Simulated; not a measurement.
# Li2CuO2 (Immm): reference runs

Aim: a first look at Li2CuO2 with PBE, on the cell as given and on a disturbed one.

Everything below comes from runs of the program. Logs are shortened: lines on timing, memory, paths and dates and some standing lists are left out, and cuts for length are marked.

## 1. The crystal as given

It takes space group Immm (No. 71, orthorhombic). The conventional cell has a = 2.860 Å, b = 3.654 Å, c = 9.377 Å, α = 90.00°, β = 90.00°, γ = 90.00°. Cu (site symmetry mmm) is surrounded by 4 O at 1.96 Å. Around O (site symmetry mm2) lie 4 Li at 1.94 to 1.97 Å and 2 Cu at 1.96 Å. Li (site symmetry mm2) has 4 O at 1.94 to 1.97 Å as nearest neighbours.

## 2. Single point, PBE

Input file input.yaml:

```yaml
crystal:
  lattice:
    - [-1.43011, 1.827235, 4.6887]
    - [1.43011, -1.827235, 4.6887]
    - [1.43011, 1.827235, -4.6887]
  atoms:
    - { symbol: Cu, position: [0.5, 0.0, 0.5] }
    - { symbol: O, position: [0.6423, 0.6423, 0.0] }
    - { symbol: O, position: [0.3577, 0.3577, 0.0] }
    - { symbol: Li, position: [0.2131, 0.7131, 0.5] }
    - { symbol: Li, position: [0.7869, 0.2869, 0.5] }
hamiltonian:
  xc: pbe
  pseudopotentials: { kind: paw }
kpoints:
  mp_grid: { grid: [12, 12, 12] }
scf:
  occupations: { method: fermi_dirac, width: 0.05 }
output:
  forces: true
  stress: true
  eigenvalues: true
  write_density: true
  write_potential: true
  elf: true
  volumetric_format: npy
```

Potentials or basis: built-in PAW.

The run is started by

```bash
dft run input.yaml --threads 2 --pin off --max-ram 5632MiB --backend cpu --events-out ev --progress --plain --runs-dir out
```

Standard output:

```text
Warning: RAYON_NUM_THREADS=2 ignored (pool sized by the plan → 2); use --threads N
basis.fft_grid_basis auto: the FFT boxes are laid along the combinations [[1, -1, 0], [0, 1, 0], [0, 1, 1]] of the cell's own vectors, 4.641, 5.231 and 2.860 Å long. The dense box has 32×36×20 points. Along the cell's own vectors, as sized, it would have 36×36×36, 2.02 times as many. Of the 8 symmetry operations that the crystal satisfies within crystal.symmetry.tolerance (time reversal apart; of a slab, those that keep its plane) the dense box along the cell's own vectors carries 8, and the one as laid loses 6 of those. basis.fft_grid_basis: typed keeps the cell's own vectors: state it where this run's energies or levels are differenced outside the engine with another run's, or held beside a run that keeps those vectors. Those combinations have planes normal to reciprocal vector 3, as the cell's own vectors have. Each planar average written beside output.write_density, output.write_potential has a row for each plane of the box: 20. The volumetric files lie along those combinations, not along the cell's own vectors: a cube or XSF file states them, and fields.json those of NumPy files.
Engine: dft, x86_64-unknown-linux-gnu
Pseudopotentials: kind: paw
Pseudopotential: Cu, paw, valence charge 19, recommended cutoff 420 eV (normal), Cu.paw
Pseudopotential: O, paw, valence charge 6, recommended cutoff 420 eV (normal), O.paw
Pseudopotential: Li, paw, valence charge 3, recommended cutoff 420 eV (normal), Li.paw
Functional definition: PBE
  parameter kappa = 0.804
  parameter beta = 0.06672455060314922
  exchange = pbe_x(kappa = kappa, mu = beta*pi^2/3)
  correlation = pbe_c(beta = beta)
Crystal: 5 atoms, lattice volume = 49.009 Å³
Basis set: ecut = 420 eV, 949 PW (Γ), FFT grids on a1−a2, a2, a2+a3, exchange–correlation on 64×72×40 points (8 copies of the dense FFT grid, shifted against one another)
Bands: 24, of which v1, the nominal top of the filled ones, is band 19 counted from 1 (18 counted from 0)
Symmetry: 8 space group operations
Space group: Immm (ITA 71), of the structure as read, at distance tolerance 3.7e-5 Å
k-points: 280 of 1728
Non-local potential: Cu, projectors of the file, l = 0: 3, l = 1: 2, l = 2: 3, l = 3: 1
Non-local potential: O, projectors of the file, l = 0: 2, l = 1: 2, l = 2: 1
Non-local potential: Li, projectors of the file, l = 0: 3, l = 1: 2, l = 2: 1
PAW form: soft (Blöchl's): semilocal exchange-correlation on the pseudo side does not see the compensation charge
PAW one-centre angular grid: Cu, 590 points (default); XC on 64 Gauss nodes
PAW one-centre angular grid: O, 110 points (default); XC on 64 Gauss nodes
PAW one-centre angular grid: Li, 110 points (default); XC on 64 Gauss nodes
Initial density: superposition of atomic densities (neutral atoms: chi_scale 0, normalization atom), corrected by the library's trained network
Initial wavefunctions: pseudopotential atomic-orbital guess
Functional: x = pbe(κ = 0.804, μ = 0.2195149727645171), c = pbe(β = 0.06672455060314922)
SCF iter   1: F=—  HF=-8171.256292 eV  |F-HF|=—  |Δ(HF+E_count)|=         —  Δρ=7.13e-3  dr2=1.47e-2  ethr=1.77e-3  ⟨swp⟩=5.8  Hψ=26642  notcnv=0
preconditioner: auto → LDOS  [metal: Δε(μ)=0.005 eV  Ē_g=12.700 eV  σ=0.050 eV  W_gap=0.02  n_scr=10 (ndim 8)  ℏωp=26.5 eV  f_vac=0.089  D(μ)=3.52/eV (n_scr^D=34)  β→1.0]
SCF iter   2: F=—  HF=-8171.255075 eV  |F-HF|=—  |Δ(HF+E_count)|=   1.22e-3  Δρ=3.52e-3  dr2=4.48e-3  ethr=3.98e-5  ⟨swp⟩=2.1  Hψ=12326  notcnv=0  defer=258
SCF iter   3: F=—  HF=-8171.255104 eV  |F-HF|=—  |Δ(HF+E_count)|=   2.90e-5  Δρ=3.70e-3  dr2=5.12e-3  ethr=1.21e-5  ⟨swp⟩=1.0  Hψ=6440  notcnv=0  defer=258
SCF iter   4: F=—  HF=-8171.254462 eV  |F-HF|=—  |Δ(HF+E_count)|=   6.42e-4  Δρ=1.27e-3  dr2=7.55e-4  ethr=1.21e-5  ⟨swp⟩=2.0  Hψ=7710  notcnv=0  defer=258
SCF iter   5: F=—  HF=-8171.254495 eV  |F-HF|=—  |Δ(HF+E_count)|=   3.29e-5  Δρ=1.23e-3  dr2=4.05e-4  ethr=2.04e-6  ⟨swp⟩=2.0  Hψ=10780  notcnv=0  defer=258
SCF iter   6: F=—  HF=-8171.254400 eV  |F-HF|=—  |Δ(HF+E_count)|=   9.45e-5  Δρ=2.69e-4  dr2=2.57e-5  ethr=1.10e-6  ⟨swp⟩=2.0  Hψ=9215  notcnv=0  defer=258
SCF iter   7: F=—  HF=-8171.254419 eV  |F-HF|=—  |Δ(HF+E_count)|=   1.90e-5  Δρ=6.31e-5  dr2=1.29e-6  ethr=6.94e-8  ⟨swp⟩=1.9  Hψ=9319  notcnv=0  defer=258
SCF iter   8: F=—  HF=-8171.254419 eV  |F-HF|=—  |Δ(HF+E_count)|=   2.01e-8  Δρ=1.82e-5  dr2=1.23e-7  ethr=3.48e-9  ⟨swp⟩=2.0  Hψ=9355  notcnv=0  defer=258
SCF iter   9: F=-8171.254419 eV  HF=-8171.254419 eV  |F-HF|=9.14e-10  |Δ(HF+E_count)|=   1.76e-8  Δρ=1.82e-6  dr2=1.16e-9  ethr=2.70e-10  ⟨swp⟩=10.1  Hψ=39920  notcnv=0
SCF 1 converged in 9 iterations: F = -8171.254419 eV  dr2 = 1.16e-9
SCF converged after 9 iterations
Free energy (F): -8171.254419 eV
Harris-Foulkes:  -8171.254419 eV  (|F-HF|=9.14e-10)
Internal energy: -8171.225606 eV  (E = F + TS)
E sigma→0 (E₀):  -8171.240013 eV
Entropy (-TS):   -0.028813 eV (-5.763 meV/atom)
Fermi energy:    7.297303 eV
--- Per-component energies (eV) ---
  E_band       = -698.208418
  E_kinetic    = 694.462647
  E_local      = -6644.617026  (includes V_loc(G=0)·N_el)
  E_nonlocal   = 419.808061
  E_hartree    = 2854.210165
  E_xc         = -259.443103
  E_vxc        = -332.619721  (∫ρ·V_xc dr)
  E_paw        = -2018.712357  (= ΣΔE_a)
  E_vpaw       = -543.671106  (= ΣTr[D̂ρ^β])
  E_aug_tail   = 0.005192  (compensation charges beyond the density's cutoff)
  E_ewald      = -3216.939185
  E_smearing   = -0.028813  (= −TS)
  E_closure    = -0.000000  (closes the sum)
  Σ components = -8171.254419   (vs F -8171.254419, Δ=0.00e0)
--- Forces (eV/Å), atoms counted from 1 ---
  atom   1  Cu     0.00000000     0.00000000     0.00000000
  atom   2  O      0.00000000     0.00000000     0.10354727
  atom   3  O      0.00000000     0.00000000    -0.10354727
  atom   4  Li     0.00000000     0.00000000    -0.22797517
  atom   5  Li     0.00000000     0.00000000     0.22797517
  max |Σ_I F_I| component: 2.78e-17 eV/Å
--- Stress (GPa, compression-positive) ---
        5.856203       0.000000       0.000000
        0.000000       1.830755       0.000000
        0.000000       0.000000       2.099631
  P = ⅓ Tr σ = 3.2622 GPa (32.622 kbar)
--- Band table (eV; the first three rows and the last of 280) ---
  k-point 0: bands = ["-105.4210", "-62.9107", "-62.9022", "-62.5607", "-37.4147", "-37.2605", "-11.4558", "-10.5749", "1.0008", "2.2057", "2.5334", "3.9865", "4.2330", "4.7873", "4.8499", "4.9008", "4.9182", "5.5664", "7.4221", "9.2977", "12.5815", "16.8948", "17.2244", "18.2402"]
  k-point 1: bands = ["-105.4210", "-62.9117", "-62.9021", "-62.5607", "-37.4083", "-37.2644", "-11.4106", "-10.5707", "1.0898", "2.1836", "2.5761", "3.7266", "4.1480", "4.4457", "4.6977", "5.0364", "5.1899", "5.5632", "7.4022", "9.5510", "12.9131", "16.0462", "18.0617", "18.1551"]
  k-point 2: bands = ["-105.4208", "-62.9146", "-62.9018", "-62.5606", "-37.3909", "-37.2751", "-11.2843", "-10.5600", "1.3417", "2.1340", "2.7074", "3.2676", "3.4163", "4.3218", "4.6165", "5.2516", "5.3493", "5.5155", "7.3926", "10.0618", "13.7388", "15.4427", "17.7584", "18.0502"]
  k-point 279: bands = ["-105.4210", "-62.9107", "-62.9022", "-62.5607", "-37.4145", "-37.2606", "-11.2319", "-10.8495", "1.6235", "2.3915", "2.7739", "3.3875", "3.8763", "4.2275", "4.2805", "4.7758", "4.9188", "6.0648", "7.8401", "10.3607", "12.6662", "16.6406", "17.5955", "18.2673"]
```

It took 29 s on 2 threads of AMD EPYC (Zen 3), shared host; peak memory 0.56 GiB.

Results:

```yaml
Free_energy: -8171.2544 eV
Pressure: 3.3 GPa
Largest_force: 0.228 eV/Å
Band_gap_on_the_k_mesh: none (metal or under the smearing width)
```

Forces on the atoms (eV/Å):
```
Cu   0.000  0.000  0.000
O    0.000  0.000  0.104
O    0.000  0.000 -0.104
Li   0.000  0.000 -0.228
Li   0.000  0.000  0.228
```

Stress tensor (GPa, compression positive):
```
5.86 0.00 0.00
0.00 1.83 0.00
0.00 0.00 2.10
```

Levels at points of the mesh, in eV from the Fermi level:
| k point | band 14 | band 15 | band 16 | band 17 | band 18 | band 19 | band 20 | band 21 | band 22 | band 23 |
| --- | --- | --- | --- | --- | --- | --- | --- | --- | --- | --- |
| (0.00, 0.00, 0.00) | -2.51 | -2.45 | -2.40 | -2.38 | -1.73 | 0.12 | 2.00 | 5.28 | 9.60 | 9.93 |
| (0.00, 0.00, -0.50) | -2.89 | -2.73 | -2.34 | -1.84 | -1.37 | -0.06 | 2.89 | 6.65 | 8.28 | 8.70 |
| (0.00, -0.50, 0.00) | -2.95 | -2.71 | -2.60 | -2.07 | -1.49 | 0.07 | 5.32 | 6.50 | 7.89 | 9.10 |
| (0.00, -0.50, -0.50) | -2.70 | -2.61 | -2.43 | -1.93 | -1.41 | 0.36 | 3.19 | 5.71 | 8.37 | 8.47 |
| (-0.50, -0.50, -0.50) | -3.07 | -3.02 | -2.52 | -2.38 | -1.23 | 0.54 | 3.06 | 5.37 | 9.34 | 10.30 |

Caveat: the pressure holds a Pulay correction of +0.5 GPa for the finite cutoff; an odd number of electrons without spin polarisation forces a metal; a magnetic or distorted state may lie lower; the run has no spin polarisation; semilocal functionals often make such compounds metallic where correlation or magnetic order opens a gap, which also shifts bond lengths.

## 3. Single point, PBE (atoms moved at random, drawn with an rms of 0.05 Å)

Input file input.yaml:

```yaml
crystal:
  lattice:
    - [-1.43011, 1.827235, 4.6887]
    - [1.43011, -1.827235, 4.6887]
    - [1.43011, 1.827235, -4.6887]
  atoms:
    - { symbol: Cu, position: [0.499148, -0.007488, 0.492914] }
    - { symbol: O, position: [0.643363, 0.637312, -0.014239] }
    - { symbol: O, position: [0.353328, 0.3408, -0.022792] }
    - { symbol: Li, position: [0.21892, 0.711852, 0.501441] }
    - { symbol: Li, position: [0.782331, 0.275723, 0.488961] }
hamiltonian:
  xc: pbe
  pseudopotentials: { kind: paw }
kpoints:
  mp_grid: { grid: [12, 12, 12] }
scf:
  occupations: { method: fermi_dirac, width: 0.05 }
output:
  forces: true
  stress: true
  eigenvalues: true
```

Potentials or basis: built-in PAW.

The run is started by

```bash
dft run input.yaml --threads 2 --pin off --max-ram 5632MiB --backend cpu --events-out ev --progress --plain --runs-dir out
```

Standard output:

```text
Warning: RAYON_NUM_THREADS=2 ignored (pool sized by the plan → 2); use --threads N
basis.fft_grid_basis auto: the FFT boxes are laid along the combinations [[1, 0, 1], [0, 1, 1], [0, 0, 1]] of the cell's own vectors, 3.654, 2.860 and 5.231 Å long. The dense box has 25×20×36 points. Along the cell's own vectors, as sized, it would have 36×36×36, 2.59 times as many. basis.fft_grid_basis: typed keeps the cell's own vectors: state it where this run's energies or levels are differenced outside the engine with another run's, or held beside a run that keeps those vectors.
[... 10 set-up lines as earlier in the session ...]
Crystal: 5 atoms, lattice volume = 49.009 Å³
Basis set: ecut = 420 eV, 949 PW (Γ), FFT grids on a1+a3, a2+a3, a3, exchange–correlation on 50×40×72 points (8 copies of the dense FFT grid, shifted against one another)
Bands: 24, of which v1, the nominal top of the filled ones, is band 19 counted from 1 (18 counted from 0)
Symmetry: 1 space group operations
Space group: P1 (ITA 1), of the structure as read, at distance tolerance 3.7e-5 Å
k-points: 868 of 1728 (time reversal used)
[... 10 set-up lines as earlier in the session ...]
SCF iter   1: F=—  HF=-8171.225717 eV  |F-HF|=—  |Δ(HF+E_count)|=         —  Δρ=7.15e-3  dr2=1.48e-2  ethr=1.77e-3  ⟨swp⟩=5.8  Hψ=82197  notcnv=0
preconditioner: auto → LDOS  [metal: Δε(μ)=0.000 eV  Ē_g=12.710 eV  σ=0.050 eV  W_gap=0.00  n_scr=10 (ndim 8)  ℏωp=26.5 eV  f_vac=0.091  D(μ)=3.69/eV (n_scr^D=38)  β→1.0]
SCF iter   2: F=—  HF=-8171.224512 eV  |F-HF|=—  |Δ(HF+E_count)|=   1.21e-3  Δρ=3.56e-3  dr2=4.74e-3  ethr=3.99e-5  ⟨swp⟩=2.1  Hψ=38112  notcnv=0  defer=848
SCF iter   3: F=—  HF=-8171.224520 eV  |F-HF|=—  |Δ(HF+E_count)|=   7.37e-6  Δρ=3.70e-3  dr2=5.18e-3  ethr=1.28e-5  ⟨swp⟩=1.0  Hψ=19964  notcnv=0  defer=848
SCF iter   4: F=—  HF=-8171.223886 eV  |F-HF|=—  |Δ(HF+E_count)|=   6.34e-4  Δρ=1.19e-3  dr2=6.64e-4  ethr=1.28e-5  ⟨swp⟩=2.0  Hψ=23949  notcnv=0  defer=848
SCF iter   5: F=—  HF=-8171.223919 eV  |F-HF|=—  |Δ(HF+E_count)|=   3.28e-5  Δρ=1.28e-3  dr2=4.44e-4  ethr=1.80e-6  ⟨swp⟩=2.0  Hψ=33493  notcnv=0  defer=848
SCF iter   6: F=—  HF=-8171.223827 eV  |F-HF|=—  |Δ(HF+E_count)|=   9.16e-5  Δρ=3.32e-4  dr2=4.10e-5  ethr=1.20e-6  ⟨swp⟩=2.0  Hψ=28485  notcnv=0  defer=848
SCF iter   7: F=—  HF=-8171.223942 eV  |F-HF|=—  |Δ(HF+E_count)|=   1.15e-4  Δρ=1.12e-4  dr2=5.39e-6  ethr=1.11e-7  ⟨swp⟩=2.0  Hψ=32463  notcnv=0  defer=846
SCF iter   8: F=—  HF=-8171.223942 eV  |F-HF|=—  |Δ(HF+E_count)|=   3.65e-7  Δρ=4.76e-5  dr2=1.08e-6  ethr=1.46e-8  ⟨swp⟩=2.5  Hψ=29313  notcnv=0  defer=846
SCF iter   9: F=—  HF=-8171.223941 eV  |F-HF|=—  |Δ(HF+E_count)|=   1.26e-7  Δρ=1.86e-5  dr2=1.96e-7  ethr=2.91e-9  ⟨swp⟩=2.1  Hψ=29038  notcnv=0  defer=846
SCF iter  10: F=-8171.223941 eV  HF=-8171.223941 eV  |F-HF|=3.27e-8  |Δ(HF+E_count)|=   2.49e-8  Δρ=9.59e-6  dr2=3.73e-8  ethr=2.70e-10  ⟨swp⟩=7.0  Hψ=77744  notcnv=0
SCF 1 converged in 10 iterations: F = -8171.223941 eV  dr2 = 3.73e-8
SCF converged after 10 iterations
Free energy (F): -8171.223941 eV
Harris-Foulkes:  -8171.223941 eV  (|F-HF|=3.27e-8)
Internal energy: -8171.193416 eV  (E = F + TS)
E sigma→0 (E₀):  -8171.208679 eV
Entropy (-TS):   -0.030526 eV (-6.105 meV/atom)
Fermi energy:    7.196998 eV
--- Per-component energies (eV) ---
  E_band       = -698.731273
  E_kinetic    = 694.470850
  E_local      = -6621.216292  (includes V_loc(G=0)·N_el)
  E_nonlocal   = 420.169255
  E_hartree    = 2842.335540
  E_xc         = -259.350051
  E_vxc        = -332.490213  (∫ρ·V_xc dr)
  E_paw        = -2019.071180  (= ΣΔE_a)
  E_vpaw       = -544.332172  (= ΣTr[D̂ρ^β])
  E_aug_tail   = 0.005179  (compensation charges beyond the density's cutoff)
  E_ewald      = -3228.536717
  E_smearing   = -0.030526  (= −TS)
  E_closure    = 0.000000  (closes the sum)
  Σ components = -8171.223941   (vs F -8171.223941, Δ=0.00e0)
--- Forces (eV/Å), atoms counted from 1 ---
  atom   1  Cu    -0.29234807    -0.07515594     0.37719194
  atom   2  O      0.09084778     0.15187913    -0.49852090
  atom   3  O      0.30133617     0.09962822    -0.01379173
  atom   4  Li    -0.09833057    -0.20401542    -0.23782373
  atom   5  Li    -0.00150197     0.02766967     0.37303357
  max |Σ_I F_I| component: 8.92e-5 eV/Å
--- Stress (GPa, compression-positive) ---
        5.391583      -0.027638      -0.091862
       -0.027637       2.289726       0.066023
       -0.091863       0.066026       1.357596
  P = ⅓ Tr σ = 3.0130 GPa (30.130 kbar)
--- Band table (eV; the first three rows and the last of 868) ---
  k-point 0: bands = ["-105.4586", "-62.9518", "-62.9393", "-62.5953", "-37.3703", "-37.1940", "-11.4438", "-10.5826", "1.0400", "2.2405", "2.5044", "4.0261", "4.2091", "4.6786", "4.7796", "4.8897", "4.9560", "5.4977", "7.2686", "9.2369", "12.5766", "16.7680", "17.3829", "18.3867"]
  k-point 1: bands = ["-105.4585", "-62.9525", "-62.9396", "-62.5953", "-37.3641", "-37.1977", "-11.3998", "-10.5783", "1.1283", "2.2163", "2.5462", "3.7602", "4.1292", "4.4281", "4.6161", "5.0035", "5.1626", "5.4961", "7.2676", "9.4861", "12.9051", "15.9991", "18.1687", "18.3131"]
  k-point 2: bands = ["-105.4584", "-62.9545", "-62.9400", "-62.5952", "-37.3475", "-37.2074", "-11.2767", "-10.5671", "1.3775", "2.1587", "2.6729", "3.2918", "3.4434", "4.2318", "4.5920", "5.2036", "5.3098", "5.4561", "7.2881", "9.9882", "13.7362", "15.3809", "17.8693", "18.2053"]
  k-point 867: bands = ["-105.4586", "-62.9519", "-62.9393", "-62.5953", "-37.3701", "-37.1941", "-11.2174", "-10.8581", "1.6361", "2.4343", "2.7462", "3.4063", "3.8333", "4.2090", "4.2599", "4.7236", "4.8877", "6.0178", "7.7047", "10.3214", "12.6859", "16.5702", "17.3598", "18.3804"]
```

Run time: 1.7 min. Hardware: 2 threads of AMD EPYC (Zen 3), shared host; peak memory 1.1 GiB.

Results:

```
Free energy            : -8171.2239 eV
Pressure               : 3.0 GPa
Largest force          : 0.529 eV/Å
Band gap on the k mesh : none (metal or under the smearing width)
```

Forces on the atoms (eV/Å):
```
Cu  -0.292 -0.075  0.377
O    0.091  0.152 -0.499
O    0.301  0.100 -0.014
Li  -0.098 -0.204 -0.238
Li  -0.002  0.028  0.373
```

Stress tensor (GPa, compression positive):
```
 5.39 -0.03 -0.09
-0.03  2.29  0.07
-0.09  0.07  1.36
```

Levels at points of the mesh, in eV from the Fermi level:
```
              k point  band 17  band 18  band 19  band 20  band 21  band 22
   (0.00, 0.00, 0.00)    -2.24    -1.70     0.07     2.04     5.38     9.57
  (0.00, 0.00, -0.50)    -1.77    -1.35    -0.06     3.05     6.85     8.22
  (0.00, -0.50, 0.00)    -1.99    -1.46     0.06     5.28     6.53     8.10
 (0.00, -0.50, -0.50)    -1.89    -1.37     0.32     3.20     5.72     8.49
  (-0.50, 0.00, 0.00)    -1.89    -1.37     0.31     3.20     5.72     8.52
 (-0.50, 0.00, -0.50)    -1.99    -1.45     0.07     5.31     6.57     8.13
 (-0.50, -0.50, 0.00)    -1.77    -1.34    -0.06     3.04     6.85     8.22
(-0.50, -0.50, -0.50)    -2.31    -1.18     0.51     3.12     5.49     9.37
```

Caveat: the pressure holds a Pulay correction of +0.5 GPa for the finite cutoff; an odd number of electrons without spin polarisation forces a metal; a magnetic or distorted state may lie lower; the run has no spin polarisation; semilocal functionals often make such compounds metallic where correlation or magnetic order opens a gap, which also shifts bond lengths.
